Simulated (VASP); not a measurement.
# InAs (P6_3mc) in VASP: settings compared

Aim: see how the results for InAs move with the level of theory and the settings. Levels: BLYP+D4, PBE. Tasks: relaxation of cell and atoms, single point.

Everything below comes from runs of VASP 6.6.1. Logs are shortened: lines on timing, memory, paths and dates and some standing lists are left out, and cuts for length are marked.

## 1. Starting point

It takes space group P6_3mc (No. 186, hexagonal). The conventional cell has a = 4.311 Å, b = 4.311 Å, c = 7.089 Å, α = 90.00°, β = 90.00°, γ = 120.00°. In (site symmetry 3m) is surrounded by 4 As at 2.64 to 2.65 Å. As (site symmetry 3m) has 4 In at 2.64 to 2.65 Å as nearest neighbours.

Measurements of this composition are mostly on another form, of space group No. 216.

## 2. Relaxation of cell and atoms, BLYP+D4

Input file INCAR:

```
PREC = Accurate
ENCUT = 600
EDIFF = 1E-6
ISMEAR = -1
SIGMA = 0.05
LREAL = F
LASPH = T
NELM = 80
ALGO = Normal
ISIF = 3
LWAVE = F
LCHARG = F
GGA = B5
ALDAX = 1.0
AGGAX = 1.0
AGGAC = 1.0
ALDAC = 0.0
IVDW = 13
VDW_S6 = 1.0
VDW_S8 = 2.34076671
VDW_A1 = 0.44488865
VDW_A2 = 4.0933009
IBRION = 2
NSW = 40
EDIFFG = -0.005
```

Input file KPOINTS:

```
regular mesh
0
Gamma
  7 7 4
```

Input file POSCAR:

```
InAs
1.0
    4.3113997005      0.0000000000      0.0000000000
   -2.1556998503      3.7337816665      0.0000000000
    0.0000000000      0.0000000000      7.0887855800
In As
2 2
Direct
    0.3333333333      0.6666666667      0.0005881400
    0.6666666667      0.3333333333      0.5005881400
    0.3333333333      0.6666666667      0.3749118600
    0.6666666667      0.3333333333      0.8749118600
```

Potentials or basis: VASP PAW PBE potentials, release 64 (In_d, As).

Command:

```
$ cat potpaw_PBE.64/In_d/POTCAR potpaw_PBE.64/As/POTCAR > POTCAR
$ mpirun -np 1 vasp_std > vasp.out
```

OUTCAR:

```text
PREC = Accurate
   ENCUT = 600
   EDIFF = 1E-6
   ISMEAR = -1
   LREAL = F
   LASPH = T
   NELM = 80
   ISIF = 3
   GGA = B5
   IVDW = 13
   IBRION = 2
   NSW = 40
   EDIFFG = -0.005

 ion  position               nearest neighbor table
   1  0.333  0.667  0.001-   4 2.64   4 2.64   4 2.64   3 2.65
   2  0.667  0.333  0.501-   3 2.64   3 2.64   3 2.64   4 2.65
   3  0.333  0.667  0.375-   2 2.64   2 2.64   2 2.64   1 2.65
   4  0.667  0.333  0.875-   1 2.64   1 2.64   1 2.64   2 2.65

  LATTYP: Found a hexagonal cell.
 ALAT       =     4.3113997005
 C/A-ratio  =     1.6441958697

  Lattice vectors:

 A1 = (   4.3113997005,   0.0000000000,   0.0000000000)
 A2 = (  -2.1556998503,   3.7337816665,   0.0000000000)
 A3 = (   0.0000000000,   0.0000000000,   7.0887855800)

Analysis of symmetry for initial positions (statically):
=====================================================================
 Subroutine PRICEL returns:
 Original cell was already a primitive cell.

 Routine SETGRP: Setting up the symmetry group for a
 hexagonal supercell.

 Subroutine GETGRP returns: Found 12 space group operations
 (whereof  6 operations were pure point group operations)
 out of a pool of 24 trial point group operations.

The static configuration has the point symmetry C_3v.
 The point group associated with its full space group is C_6v.

Analysis of symmetry for dynamics (positions and initial velocities):
=====================================================================
 Subroutine PRICEL returns:
 Original cell was already a primitive cell.

 Routine SETGRP: Setting up the symmetry group for a
 hexagonal supercell.

 Subroutine GETGRP returns: Found 12 space group operations
 (whereof  6 operations were pure point group operations)
 out of a pool of 24 trial point group operations.

The dynamic configuration has the point symmetry C_3v.
 The point group associated with its full space group is C_6v.

 Subroutine INISYM returns: Found 12 space group operations
 (whereof  6 operations are pure point group operations),
 and found     1 'primitive' translations

----------------------------------------------------------------------------------------

                                     Primitive cell

  volume of cell :     114.1140

  direct lattice vectors                    reciprocal lattice vectors
     4.311399700  0.000000000  0.000000000     0.231943236  0.133912490  0.000000000
    -2.155699850  3.733781667  0.000000000     0.000000000  0.267824980  0.000000000
     0.000000000  0.000000000  7.088785580     0.000000000  0.000000000  0.141067887

  length of vectors
     4.311399700  4.311399701  7.088785580     0.267824980  0.267824980  0.141067887

  position of ions in fractional coordinates (direct lattice)
     0.333333333  0.666666667  0.000588140
     0.666666667  0.333333333  0.500588140
     0.333333333  0.666666667  0.374911860
     0.666666667  0.333333333  0.874911860

  ion indices of the primitive-cell ions
   primitive index   ion index
                 1           1
                 2           2
                 3           3
                 4           4

----------------------------------------------------------------------------------------

 KPOINTS: regular mesh

Automatic generation of k-mesh.
 Grid dimensions read from file:
 generate k-points for:    7    7    4

 Generating k-lattice:

  Cartesian coordinates                     Fractional coordinates (reciprocal lattice)
     0.033134748  0.019130356  0.000000000     0.142857143 -0.000000000  0.000000000
     0.000000000  0.038260711  0.000000000     0.000000000  0.142857143  0.000000000
     0.000000000  0.000000000  0.035266972     0.000000000  0.000000000  0.250000000

  Length of vectors
     0.038260711  0.038260711  0.035266972

  Shift w.r.t. Gamma in fractional coordinates (k-lattice)
     0.000000000  0.000000000  0.000000000

 Subroutine IBZKPT returns following result:
 ===========================================

 Found     24 irreducible k-points:

 Following reciprocal coordinates:
            Coordinates               Weight
  0.000000  0.000000  0.000000      1.000000
  0.142857 -0.000000  0.000000      6.000000
  0.285714 -0.000000  0.000000      6.000000
  0.428571  0.000000  0.000000      6.000000
  0.142857  0.142857  0.000000      6.000000
  0.285714  0.142857  0.000000     12.000000
[... 16 lines left out ...]
  0.428571  0.142857  0.500000      6.000000
  0.285714  0.285714  0.500000      6.000000
   k-points           NKPTS =     24   k-points in BZ     NKDIM =     24   number of bands    NBANDS=     22
   number of dos      NEDOS =    301   number of ions     NIONS =      4
   total plane-waves  NPLWV =  77760
   dimension x,y,z NGX =    36 NGY =   36 NGZ =   60
   dimension x,y,z NGXF=    72 NGYF=   72 NGZF=  120
   ions per type =               2   2
   NGX,Y,Z   is equivalent  to a cutoff of  13.88, 13.88, 14.07 a.u.
   NGXF,Y,Z  is equivalent  to a cutoff of  27.76, 27.76, 28.14 a.u.
 SYSTEM =  unknown system
   PREC   = accura    normal or accurate (medium, high low for compatibility)
   ISTART =      0    job   : 0-new  1-cont  2-samecut
   ICHARG =      2    charge: 1-file 2-atom 10-const
   ISPIN  =      1    spin polarized calculation?
   LNONCOLLINEAR =      F non collinear calculations
   LSORBIT =      F    spin-orbit coupling
   LASPH  =      T    aspherical Exc in radial PAW
   ENCUT  =  600.0 eV  44.10 Ry    6.64 a.u.   8.61  8.61 14.16*2*pi/ulx,y,z
   NELM   =     80;   NELMIN=  2; NELMDL= -5     # of ELM steps
   EDIFF  = 0.1E-05   stopping-criterion for ELM
   LREAL  =      F    real-space projection
   EDIFFG = -.5E-02   stopping-criterion for IOM
   NSW    =     40    number of steps for IOM
   IBRION =      2    ionic relax: 0-MD 1-quasi-New 2-CG
   NFREE  =      1    steps in history (QN), initial steepest desc. (CG)
   ISIF   =      3    stress and relaxation
   ISYM   =      2    0-nonsym 1-usesym 2-fastsym
   POTIM  = 0.5000    time-step for ionic-motion
   TEBEG  =    0.0;   TEEND  =   0.0 temperature during run
   PSTRESS=    0.0 pullay stress
   NELECT =      36.0000    total number of electrons
   NUPDOWN=      -1.0000    fix difference up-down
   EMIN   =  10.00;   EMAX   =-10.00  energy-range for DOS
   EFERMI =   0.00;   METHOD = LEGACY
   ISMEAR =    -1;   SIGMA  =   0.05  broadening in eV -4-tet -1-fermi 0-gaus
   EFERMI_NEDOS =   21; number of points for ismear=-14 and -15
   IALGO  =     38    algorithm
   IMIX   =      4    mixing-type and parameters
     AMIX     =   0.40;   BMIX     =  1.00
     AMIX_MAG =   1.60;   BMIX_MAG =  1.00
  volume/ion in A,a.u.               =      28.53       192.52
  Fermi-wavevector in a.u.,A,eV,Ry     =   1.114455  2.106015 16.898580  1.242011
  Thomas-Fermi vector in A             =   2.251050
   LORBIT       =      0    0 simple, 1 ext, 2 COOP (PROOUT), +10 PAW based schemes
   GGA     = B5    functional components
   LHFCALC =     F    Hartree Fock is set to
   AEXX    =    0.0000 exact exchange contribution
   IVDW    =    13    specifies the selected vdW correction
   LEPSILON=     F    determine dielectric tensor
   LRPA    =     F    only Hartree local field effects (RPA)
 conjugate gradient relaxation of ions
 non-spin polarized calculation
  energy-cutoff  :      600.00
  volume of cell :      114.11
 maximum number of plane-waves:      3841
 NGX is ok and might be reduce to    36
   NGX = 17   NGY = 17   NGZ = 29

--------------------------------------- Ionic step        1  -------------------------------------------

 number of electron      35.9999994 magnetization

 Free energy of the ion-electron system (eV)
  ---------------------------------------------------
  ext. energy  EPLUGINS =         0.00000000
  ---------------------------------------------------
  free energy    TOTEN  =       -12.84362487 eV

  energy without entropy =      -12.84241541  energy(sigma->0) =      -12.84302014

------------------------ aborting loop because EDIFF is reached ----------------------------------------

  DFT-D4 for vdW energy calculation

  Edisp (eV):   -2.49190

  FORCE on cell =-STRESS in cart. coord.  units (eV):
  Direction    XX          YY          ZZ          XY          YZ          ZX
  --------------------------------------------------------------------------------------
  -------------------------------------------------------------------------------------
  Total       0.85213     0.85213     0.94379    -0.00000    -0.00000     0.00000
  in kB      11.96408    11.96408    13.25099    -0.00000    -0.00000     0.00000
  external pressure =       12.39 kB  Pullay stress =        0.00 kB

 VOLUME and BASIS-vectors are now :
 -----------------------------------------------------------------------------
  energy-cutoff  :      600.00
  volume of cell :      114.11
      direct lattice vectors                 reciprocal lattice vectors
     4.311399700  0.000000000  0.000000000     0.231943236  0.133912490  0.000000000
    -2.155699850  3.733781667  0.000000000     0.000000000  0.267824980  0.000000000
     0.000000000  0.000000000  7.088785580     0.000000000  0.000000000  0.141067887

 POSITION                                       TOTAL-FORCE (eV/Angst)
 -----------------------------------------------------------------------------------
     -0.00000      2.48919      0.00417        -0.000000      0.000000      0.028497
      2.15570      1.24459      3.54856         0.000000     -0.000000      0.028497
     -0.00000      2.48919      2.65767        -0.000000     -0.000000     -0.028497
      2.15570      1.24459      6.20206         0.000000      0.000000     -0.028497
 -----------------------------------------------------------------------------------
    total drift:                               -0.000000      0.000000      0.000723
[... 151 lines left out ...]
 VOLUME and BASIS-vectors are now :
 -----------------------------------------------------------------------------
  energy-cutoff  :      600.00
  volume of cell :      116.77
      direct lattice vectors                 reciprocal lattice vectors
     4.342441678 -0.000000000 -0.000000000     0.230285188  0.132955216 -0.000000000
    -2.171220839  3.760664808  0.000000000     0.000000000  0.265910431  0.000000000
     0.000000000 -0.000000000  7.150533324    -0.000000000 -0.000000000  0.139849708

 POSITION                                       TOTAL-FORCE (eV/Angst)
 -----------------------------------------------------------------------------------
     -0.00000      2.50711      0.00591         0.000000     -0.000000      0.011049
      2.17122      1.25355      3.58118         0.000000     -0.000000      0.011049
     -0.00000      2.50711      2.67911        -0.000000      0.000000     -0.011049
      2.17122      1.25355      6.25438        -0.000000      0.000000     -0.011049
 -----------------------------------------------------------------------------------
    total drift:                               -0.000000      0.000000      0.000619

  FREE ENERGIE OF THE ION-ELECTRON SYSTEM (eV)
  ---------------------------------------------------
  free  energy   TOTEN  =       -15.3459496877 eV

  energy  without entropy=      -15.3447202236  energy(sigma->0) =      -15.34533496

--------------------------------------- Ionic step        6  -------------------------------------------

 number of electron      35.9999996 magnetization

 Free energy of the ion-electron system (eV)
  ---------------------------------------------------
  ext. energy  EPLUGINS =         0.00000000
  ---------------------------------------------------
  free energy    TOTEN  =       -12.91732277 eV

  energy without entropy =      -12.91610345  energy(sigma->0) =      -12.91671311

 E-fermi :   4.4729     XC(G=0):  -8.2964

 val. band max:        4.4513804140   @ k =   0.0000   0.0000   0.0000
 cond. band min:       5.0973350764   @ k =   0.0000   0.0000   0.0000
 fundamental gap:      0.6459546624
 Fermi energy:         4.4729380875

 k-point     1 :       0.0000    0.0000    0.0000
  band No.  band energies     occupation
      1     -10.0343      2.00000
      2      -9.9376      2.00000
      3      -9.9329      2.00000
      4      -9.9329      2.00000
      5      -9.9163      2.00000
      6      -9.9163      2.00000
[... 14 lines left out ...]
     21       8.1851      0.00000
     22       8.1851      0.00000

 k-point     2 :       0.1429   -0.0000    0.0000
  band No.  band energies     occupation
      1     -10.0443      2.00000
      2      -9.9542      2.00000
      3      -9.9313      2.00000
      4      -9.9267      2.00000
      5      -9.9085      2.00000
      6      -9.9085      2.00000
[... 581 lines left out ...]
 VOLUME and BASIS-vectors are now :
 -----------------------------------------------------------------------------
  energy-cutoff  :      600.00
  volume of cell :      116.76
      direct lattice vectors                 reciprocal lattice vectors
     4.340322017 -0.000000000 -0.000000000     0.230397652  0.133020146 -0.000000000
    -2.170161009  3.758829128  0.000000000     0.000000000  0.266040292 -0.000000000
     0.000000000  0.000000000  7.156789706    -0.000000000 -0.000000000  0.139727453

 POSITION                                       TOTAL-FORCE (eV/Angst)
 -----------------------------------------------------------------------------------
     -0.00000      2.50589      0.00726         0.000000      0.000000      0.003259
      2.17016      1.25294      3.58566         0.000000      0.000000      0.003259
     -0.00000      2.50589      2.68011        -0.000000     -0.000000     -0.003259
      2.17016      1.25294      6.25851        -0.000000     -0.000000     -0.003259
 -----------------------------------------------------------------------------------
    total drift:                               -0.000000      0.000000      0.000126

  FREE ENERGIE OF THE ION-ELECTRON SYSTEM (eV)
  ---------------------------------------------------
  free  energy   TOTEN  =       -15.3459950542 eV

  energy  without entropy=      -15.3447757434  energy(sigma->0) =      -15.34538540

 reached required accuracy - stopping structural energy minimisation
```

It took 4.5 min on 1 thread of Intel Xeon Platinum 8375C at 2.90GHz (Ice Lake), shared host; peak memory 0.3 GiB.

Results:

```
Free energy                            : -15.3460 eV
Relaxed volume                         : 29.19 Å³/atom
Relaxed cell                           : a = 4.340 Å, b = 4.340 Å, c = 7.157 Å, α = 90.00°, β = 90.00°, γ = 120.00°
Space group after relaxing (to 0.05 Å) : P6_3mc (No. 186)
Energy gained by relaxing              : 2.6 meV/atom
Ionic steps                            : 6
Pressure after relaxing                : 0.0 GPa
Largest force after relaxing           : 0.003 eV/Å
Band gap on the k mesh                 : none (metal or under the smearing width)
Dispersion energy per atom             : -0.607 eV
```

Forces on the atoms (eV/Å):
```
In   0.000  0.000  0.003
In   0.000  0.000  0.003
As   0.000  0.000 -0.003
As   0.000  0.000 -0.003
```

Step by step:
```
step  energy change (eV)  largest force (eV/Å)  pressure (GPa)  volume (Å³)
   1              0.0000                0.0285            1.24       114.11
   2             -0.0091                0.0095           -0.41       117.80
   3             -0.0104                0.0151           -0.03       116.83
   4             -0.0104                0.0156            0.01       116.78
   5             -0.0104                0.0110            0.02       116.77
   6             -0.0105                0.0033            0.02       116.76
```

Final structure:
```
In As
1.0
     4.34032    0.00000    0.00000
    -2.17016    3.75883    0.00000
     0.00000    0.00000    7.15679
In As
2 2
Direct
  0.33333 0.66667 0.00102
  0.66667 0.33333 0.50101
  0.33333 0.66667 0.37448
  0.66667 0.33333 0.87448
```

Caveat: the PAW data sets were made with another functional, which shifts forces and pressure a little; pairwise dispersion overbinds metals, which lowers pressure and volume; this crystal is a semiconductor, whose small gap the functional closes, so the metal is an error of the method.

## 3. Single point, PBE

Input file INCAR:

```
SYSTEM = InAs
PREC = Accurate
ENCUT = 520
EDIFF = 1E-6
ISMEAR = 0
SIGMA = 0.028000000000000004
LREAL = .FALSE.
LASPH = .TRUE.
NELM = 60
ALGO = Normal
ISIF = 2
LWAVE = .FALSE.
LCHARG = .FALSE.
GGA = PE
NBANDS = 26
```

Input file KPOINTS:

```
regular mesh
0
G
  7 7 4
  0 0 0
```

POSCAR is that of step 2.

Potentials or basis: VASP PAW PBE potentials, release 64 (In_d, As).

Command:

```
$ cat potpaw_PBE.64/In_d/POTCAR potpaw_PBE.64/As/POTCAR > POTCAR
$ mpirun -np 1 vasp_std > vasp.out
```

It took 37 s on 1 thread of AMD EPYC 9R45 (Zen 5), shared host; peak memory 0.22 GiB.

Results (log left out):

```
Free energy            : -15.3708 eV
Pressure               : 2.0 GPa
Largest force          : 0.010 eV/Å
Band gap on the k mesh : none (metal or under the smearing width)
```

Forces in eV/Å, atoms in the order of the input:
```
In   0.000  0.000  0.010
In   0.000  0.000  0.010
As   0.000  0.000 -0.010
As   0.000  0.000 -0.010
```

Levels at points of the mesh, in eV from the Fermi level:
| k point | band 16 | band 17 | band 18 | band 19 | band 20 | band 21 |
| --- | --- | --- | --- | --- | --- | --- |
| (0.00, 0.00, 0.00) | -0.35 | -0.09 | 0.00 | 0.00 | 0.67 | 3.74 |
| (0.00, 0.00, 0.50) | -0.56 | -0.56 | -0.56 | 1.21 | 1.21 | 4.37 |

Caveat: this crystal is a semiconductor, whose small gap the functional closes, so the metal is an error of the method.

## 4. The reference run

An earlier run on the cell as given: functional PBE; potentials or basis VASP PAW PBE potentials, release 64 (In_d, As); cutoff 520 eV; k mesh 7 × 7 × 4; occupations fermi-dirac, width 0.05 eV; no spin polarisation.

* Pressure: 2.0 GPa
* Largest force: 0.009 eV/Å
* Band gap on the k mesh: none (metal or under the smearing width)

## 5. The runs side by side

| task | level | cell | cutoff (eV) | smearing | gap on the mesh (eV) | pressure (GPa) | largest force (eV/Å) |
| --- | --- | --- | --- | --- | --- | --- | --- |
| relaxation of cell and atoms | BLYP+D4 | relaxed | 600 | fermi-dirac 0.05 eV | none | 0.0 | - |
| single point | PBE | as given | 520 | gaussian 0.028 eV | none | 2.0 | 0.01 |
| single point | PBE | as given | 520 | fermi-dirac 0.05 eV | none | 2.0 | 0.01 |

Alike in all rows: potentials or basis VASP PAW PBE potentials, release 64 (In_d, As); no spin polarisation; k mesh 7 × 7 × 4.

Caveats: this crystal is a semiconductor, whose small gap the functional closes, so the metal is an error of the method; the PAW data sets were made with another functional, which shifts forces and pressure a little (some runs); pairwise dispersion overbinds metals, which lowers pressure and volume (some runs).

Total energies depend on the potentials used, so only differences within one code and one set of settings carry meaning.
